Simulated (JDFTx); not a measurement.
# Cu2S (P6_3/mmc) in JDFTx: reference runs

Aim: a first look at Cu2S with PBEsol, on the cell as given.

Everything below comes from runs of JDFTx 1.7.0 (patched build). Logs are shortened: lines on timing, memory, paths and dates and some standing lists are left out, and cuts for length are marked. The log counts tension as positive stress, the text compression.

### 1 Starting point

The structure is hexagonal, space group P6_3/mmc (No. 194). Conventional cell: a = 4.249 Å, b = 4.249 Å, c = 5.365 Å, α = 90.00°, β = 90.00°, γ = 120.00°. Around Cu (site symmetry -6m2) lie 5 Cu at 2.45 to 2.68 Å and 3 S at 2.45 Å. Cu (site symmetry -6m2) is surrounded by 5 S at 2.45 to 2.68 Å and 3 Cu at 2.45 Å. Around S (site symmetry -6m2) lie 8 Cu at 2.45 to 2.68 Å.

The cell comes from a database or a generator and needn't be the stable form of this composition.

### 2 Single point, PBEsol

File Cu2S.in:

```
lattice \
    8.0293369358    -4.0146684678     0.0000000000 \
    0.0000000000     6.9536097619     0.0000000000 \
    0.0000000000     0.0000000000    10.1384921525
coords-type Lattice
ion Cu     0.0000000000     0.0000000000     0.2500000000 1
ion Cu     0.6666666667     0.3333333333     0.2500000000 1
ion Cu     0.3333333333     0.6666666667     0.7500000000 1
ion Cu     0.0000000000     0.0000000000     0.7500000000 1
ion S      0.3333333333     0.6666666667     0.2500000000 1
ion S      0.6666666667     0.3333333333     0.7500000000 1

ion-species pseudo/Cu.upf
ion-species pseudo/S.upf
elec-cutoff 46 368
elec-ex-corr gga-PBEsol
kpoint-folding 7 7 5
elec-smearing Fermi 0.0018374661
elec-n-bands 55
electronic-SCF nIterations 100 energyDiffThreshold 1e-09
electronic-minimize nIterations 30 energyDiffThreshold 1e-7
converge-empty-states yes
forces-output-coords Cartesian

dump-name run.$VAR
dump End Ecomponents EigStats BandEigs Kpoints Forces Stress
```

Potentials or basis: PseudoDojo-SR-PBEsol-0.4.1-standard with smoothed tails.

Command:

```console
jdftx -c 1 -i Cu2S.in -o Cu2S.out
```

Standard output:

```text
*************** JDFTx 1.7.0 (patched build) ***************

Input parsed successfully to the following command list (including defaults):
[... the input with its defaults ...]

---------- Setting up symmetries ----------

Found 24 point-group symmetries of the bravais lattice
Found 24 space-group symmetries with basis
Applied RMS atom displacement 3.78507e-10 bohrs to make symmetries exact.

---------- Initializing the Grid ----------
R =
[      8.02934     -4.01467            0  ]
[            0      6.95361            0  ]
[            0            0      10.1385  ]
unit cell volume = 566.061
G =
[   0.782529   0.451793         -0  ]
[          0   0.903586          0  ]
[          0         -0   0.619736  ]
Minimum fftbox size, Smin = [  72  72  88  ]
Chosen fftbox size, S = [  72  72  90  ]

---------- Initializing tighter grid for wavefunction operations ----------
R =
[      8.02934     -4.01467            0  ]
[            0      6.95361            0  ]
[            0            0      10.1385  ]
unit cell volume = 566.061
G =
[   0.782529   0.451793         -0  ]
[          0   0.903586          0  ]
[          0         -0   0.619736  ]
Minimum fftbox size, Smin = [  52  52  64  ]
Chosen fftbox size, S = [  54  54  64  ]

---------- Exchange Correlation functional ----------
Initalized PBEsol GGA exchange.
Initalized PBEsol GGA correlation.

---------- Setting up pseudopotentials ----------
Width of ionic core gaussian charges (only for fluid interactions / plotting) set to 0

Reading pseudopotential file 'pseudo/Cu.upf':
  'Cu' pseudopotential, 'PBESOL' functional
  Generated using ONCVPSP code by D. R. Hamann
  19 valence electrons, 4 orbitals, 6 projectors, 1001 radial grid points, with lMax = 2
    3S    l: 0   occupation:  2.0   eigenvalue: -4.204292
    3P    l: 1   occupation:  6.0   eigenvalue: -2.645923
    3D    l: 2   occupation: 10.0   eigenvalue: -0.185942
    4S    l: 0   occupation:  1.0   eigenvalue: -0.169360
  Core radius for overlap checks: 1.70 bohrs.

Reading pseudopotential file 'pseudo/S.upf':
  'S' pseudopotential, 'PBESOL' functional
  Generated using ONCVPSP code by D. R. Hamann
  6 valence electrons, 2 orbitals, 6 projectors, 1001 radial grid points, with lMax = 2
    3S    l: 0   occupation:  2.0   eigenvalue: -0.631879
    3P    l: 1   occupation:  4.0   eigenvalue: -0.256451
  Core radius for overlap checks: 1.58 bohrs.

Initialized 2 species with 6 total atoms.

Folded 1 k-points by 7x7x5 to 245 k-points.

[... 24 lines left out ...]
[... 11 lines of inner loops ...]
LCAOMinimize: Iter:   6  F: -762.0517864765512286  |grad|_K:  1.973e-06  alpha:  6.347e-01  linmin:  5.548e-05  cgtest:  1.063e-03
	FillingsUpdate:  mu: +0.517936636  nElectrons: 88.000000
LCAOMinimize: Iter:   7  F: -762.0517865367667127  |grad|_K:  2.750e-07  alpha:  4.260e-01  linmin: -1.060e-05  cgtest:  3.815e-03
LCAOMinimize: Converged (|Delta F|<1.000000e-06 for 2 iters).

-------- Electronic minimization -----------
Will mix electronic density at each iteration.
	FillingsUpdate:  mu: +0.517936636  nElectrons: 88.000000
	FillingsUpdate:  mu: +0.504288290  nElectrons: 88.000000
SCF: Cycle:  0   F: -762.252072287379065   dF: -2.003e-01   |Residual|: 1.781e-01   |deigs|: 8.290e-02
	FillingsUpdate:  mu: +0.489853600  nElectrons: 88.000000
SCF: Cycle:  1   F: -762.280908936524156   dF: -2.884e-02   |Residual|: 6.962e-02   |deigs|: 1.995e-02
	FillingsUpdate:  mu: +0.490880512  nElectrons: 88.000000
SCF: Cycle:  2   F: -762.284301811513046   dF: -3.393e-03   |Residual|: 3.503e-02   |deigs|: 6.228e-03
	FillingsUpdate:  mu: +0.489554111  nElectrons: 88.000000
SCF: Cycle:  3   F: -762.285082990713022   dF: -7.812e-04   |Residual|: 1.454e-02   |deigs|: 3.426e-03
	FillingsUpdate:  mu: +0.489390591  nElectrons: 88.000000
SCF: Cycle:  4   F: -762.285256651488453   dF: -1.737e-04   |Residual|: 5.935e-03   |deigs|: 1.286e-03
	FillingsUpdate:  mu: +0.489639979  nElectrons: 88.000000
SCF: Cycle:  5   F: -762.285271866646553   dF: -1.522e-05   |Residual|: 1.543e-03   |deigs|: 4.256e-04
	FillingsUpdate:  mu: +0.489641193  nElectrons: 88.000000
SCF: Cycle:  6   F: -762.285273215361372   dF: -1.349e-06   |Residual|: 3.814e-04   |deigs|: 3.590e-05
	FillingsUpdate:  mu: +0.489631621  nElectrons: 88.000000
SCF: Cycle:  7   F: -762.285273703855978   dF: -4.885e-07   |Residual|: 1.160e-04   |deigs|: 3.683e-05
	FillingsUpdate:  mu: +0.489626949  nElectrons: 88.000000
SCF: Cycle:  8   F: -762.285273895678415   dF: -1.918e-07   |Residual|: 3.952e-05   |deigs|: 2.158e-05
	FillingsUpdate:  mu: +0.489627627  nElectrons: 88.000000
SCF: Cycle:  9   F: -762.285273976088206   dF: -8.041e-08   |Residual|: 2.315e-05   |deigs|: 1.574e-05
	FillingsUpdate:  mu: +0.489626897  nElectrons: 88.000000
SCF: Cycle: 10   F: -762.285274011107504   dF: -3.502e-08   |Residual|: 1.201e-05   |deigs|: 1.453e-05
	FillingsUpdate:  mu: +0.489626598  nElectrons: 88.000000
SCF: Cycle: 11   F: -762.285274026909860   dF: -1.580e-08   |Residual|: 7.623e-06   |deigs|: 1.432e-05
	FillingsUpdate:  mu: +0.489626205  nElectrons: 88.000000
SCF: Cycle: 12   F: -762.285274033941391   dF: -7.032e-09   |Residual|: 3.856e-06   |deigs|: 1.340e-05
	FillingsUpdate:  mu: +0.489626316  nElectrons: 88.000000
SCF: Cycle: 13   F: -762.285274037150430   dF: -3.209e-09   |Residual|: 3.951e-06   |deigs|: 1.329e-05
	FillingsUpdate:  mu: +0.489626120  nElectrons: 88.000000
SCF: Cycle: 14   F: -762.285274038499551   dF: -1.349e-09   |Residual|: 1.145e-06   |deigs|: 1.506e-05
	FillingsUpdate:  mu: +0.489626149  nElectrons: 88.000000
SCF: Cycle: 15   F: -762.285274039035585   dF: -5.360e-10   |Residual|: 2.443e-06   |deigs|: 1.102e-05
	FillingsUpdate:  mu: +0.489626102  nElectrons: 88.000000
SCF: Cycle: 16   F: -762.285274039281262   dF: -2.457e-10   |Residual|: 1.452e-06   |deigs|: 9.209e-06
SCF: Converged (|Delta E|<1.000000e-09 for 2 iters).

Setting wave functions to eigenvectors of Hamiltonian
Converging empty states (this may take a while): |deigs|: 2.224e-04

# Stress tensor in Cartesian coordinates [Eh/a0^3]:
[  0.000187898            0            0  ]
[            0  0.000187898            0  ]
[            0            0  0.000143907  ]

# Ionic positions in lattice coordinates:
ion Cu   0.000000000000000   0.000000000000000   0.250000000000000 1
ion Cu   0.666666666666667   0.333333333333333   0.250000000000000 1
ion Cu   0.333333333333333   0.666666666666667   0.750000000000000 1
ion Cu   0.000000000000000   0.000000000000000   0.750000000000000 1
ion S   0.333333333333333   0.666666666666667   0.250000000000000 1
ion S   0.666666666666667   0.333333333333333   0.750000000000000 1

# Forces in Cartesian coordinates:
force Cu   0.000000000000000   0.000000000000000   0.000000000000000 1
force Cu   0.000000000000000   0.000000000000000   0.000000000000000 1
force Cu   0.000000000000000   0.000000000000000   0.000000000000000 1
force Cu  -0.000000000000000  -0.000000000000000   0.000000000000000 1
force S   0.000000000000000   0.000000000000000   0.000000000000000 1
force S   0.000000000000000  -0.000000000000000   0.000000000000000 1

# Energy components:
   Eewald =     -440.6284162320316682
       EH =      282.7981975847994249
     Eloc =     -748.4878500164423940
      Enl =     -131.2517690135349540
      Exc =      -98.8279448473435878
 Exc_core =       17.5636573009303731
       KE =      356.5491585862943111
-------------------------------------
     Etot =     -762.2849666373286937
       TS =        0.0003074019525807
-------------------------------------
        F =     -762.2852740392812620

IonicMinimize: Iter:   0  F: -762.285274039281262  |grad|_K:  7.197e-36
IonicMinimize: Converged (|grad|_K<1.000000e-04).

#--- Lowdin population analysis ---
# oxidation-state Cu +0.448 +0.547 +0.547 +0.448
# oxidation-state S -0.689 -0.689

Dumping 'run.eigStats' ...
	eMin: -3.641070 at state 0 ( [ +0.000000 +0.000000 +0.000000 ] spin 0 )
	HOMO: +0.488191 at state 1 ( [ +0.000000 +0.000000 +0.200000 ] spin 0 )
	mu  : +0.489626
	LUMO: +0.489781 at state 0 ( [ +0.000000 +0.000000 +0.000000 ] spin 0 )
	eMax: +0.882343 at state 6 ( [ +0.000000 +0.285714 +0.000000 ] spin 0 )
	HOMO-LUMO gap: +0.001590
	Optical gap  : +0.002487 at state 1 ( [ +0.000000 +0.000000 +0.200000 ] spin 0 )
Done!
[note: the Lowdin charges miss the electrons that lie outside the files' atomic orbitals]
```

Run time: 24 min. Hardware: 1 thread of Intel Xeon at 2.50GHz (Skylake/Cascade Lake), shared host; peak memory 0.61 GiB.

Results:

* Free energy: -20742.8390 eV
* Pressure: -5.1 GPa
* Band gap on the k mesh: none (metal or under the smearing width)

Stress tensor (GPa, compression positive):
```
-5.53  0.00  0.00
 0.00 -5.53  0.00
 0.00  0.00 -4.23
```

Caveat: the run has no spin polarisation.
